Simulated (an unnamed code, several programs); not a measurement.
Sr2HfO4 (I4/mmm) from a database of computed structures, relaxed with r2SCAN in the unnamed code (plane waves, PAW): space group I4/mmm (No. 139), tetragonal; conventional cell a = 4.090 Å, c = 12.745 Å, 15.23 Å³ an atom. Sr has 9 O at 2.40–2.90 Å; Hf has 6 O at 2.05–2.09 Å; O has 2 Hf at 2.05 Å and 4 Sr at 2.78 Å; O has 1 Hf at 2.09 Å and 5 Sr at 2.40–2.90 Å. The cell was then scaled with its shape and fractional coordinates held, which makes it stiffer than a relaxed compression. Calculated for a static, non-magnetic cell.

```csv
V (Å³/atom),E (meV/atom)
14.316,27.19
14.773,6.44
15.230,0.00
16.144,21.95
```

Question: Pass a cubic E = c₀ + c₁u + c₂u² + c₃u³, with u = V − 15.116 Å³, through these points.

Answer: c₀ = 0.38, c₁ = -6.756, c₂ = 30.621, c₃ = -3.5361 (meV and Å³).

Question: Where is the minimum, and what bulk modulus follows?

Answer: dE/du = 0 at u = +0.113, so V₀ = 15.23 Å³. B = V₀ d²E/dV² = 15.23 × (2c₂ + 6c₃u) = 15.23 × 58.854 = 896 meV/Å³, and 1 meV/Å³ is 0.16022 GPa: 144 GPa. A third-order Birch-Murnaghan fit to all five points gives 15.23 Å³ and 142 GPa.

Question: Predict the energy and the pressure at the withheld volume, 15.687 Å³.

Answer: With u = +0.571: E ≈ 5.85 meV and P = −dE/dV ≈ -3.97 GPa. The run gives 5.77 meV and, from its stress, -3.94 GPa.

Cost: 5 of the runs behind this (r2SCAN single point; inputs of 7 atoms) needed 17 to 19 s of wall time each (median 18 s), on 2 threads of Arm Neoverse V2. Launch command: `dft run input.yaml --threads 2 --pin off --max-ram 3686MiB --backend cpu --events-out ev --progress --plain --runs-dir out`. The hosts were shared with other jobs. The unnamed code was a development build.
